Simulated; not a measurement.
ZnNi:

```
CELL_PARAMETERS angstrom
2.75418 0.00000 0.00000
0.00000 2.75418 0.00000
0.00000 0.00000 3.21400
ATOMIC_POSITIONS crystal
Zn 0.50000 0.50000 0.50000
Ni 0.00000 0.00000 0.00000
```

```yaml
Program: an electronic-structure code
Task: relaxation of cell and atoms
Functional: revPBE
Potentials_or_basis: all-electron LAPW, scalar-relativistic
Basis_error_allowed: 0.001 eV/atom
k_mesh: 7 × 7 × 6
Occupations: fermi-dirac, width 0.05 eV
Spin: collinear spin, ferromagnetic start
Starting_moments: "[0.0, 1.0] μB"
```

At the start: volume 12.19 Å³/atom.

Task: Where does the relaxation end?

Result: Over 6 steps the energy falls by 2.9 meV/atom and the volume is 12.36 Å³/atom (+1.4 %); space group P4/mmm (No. 123, to 0.05 Å); moment 0.00 μB per cell.

The path:
```tsv
step	energy change (eV)	largest force (eV/Å)	volume (Å³)
1	0.0000	0.0000	24.38
2	-0.0031	0.0000	24.56
3	-0.0056	0.0000	24.76
4	-0.0058	0.0000	24.73
5	-0.0058	0.0000	24.73
6	-0.0059	0.0000	24.73
```

Final structure:
```cif
data_structure
_symmetry_space_group_name_H-M 'P 1'
_symmetry_Int_Tables_number 1
_cell_length_a 2.7290
_cell_length_b 2.7290
_cell_length_c 3.3202
_cell_angle_alpha 90.000
_cell_angle_beta 90.000
_cell_angle_gamma 90.000
_cell_volume 24.73
loop_
_atom_site_label
_atom_site_type_symbol
_atom_site_fract_x
_atom_site_fract_y
_atom_site_fract_z
_atom_site_occupancy
Zn1 Zn 0.50000 0.50000 0.50000 1
Ni1 Ni 0.00000 0.00000 0.00000 1
```

Caveat: the k mesh is thin for a metal, which can move the energy by tens of meV per atom; the starting moments weren't kept.

The revPBE cell relaxation behind this (2 atoms in its input) took 60 s of wall time on 2 threads of Arm Neoverse V1, with a peak memory of 0.46 GiB. Launch command: `dft run input.yaml --threads 2 --pin off --max-ram 6144MiB --backend cpu --events-out ev --progress --plain --runs-dir out`. The host was shared, and the program was a development build.
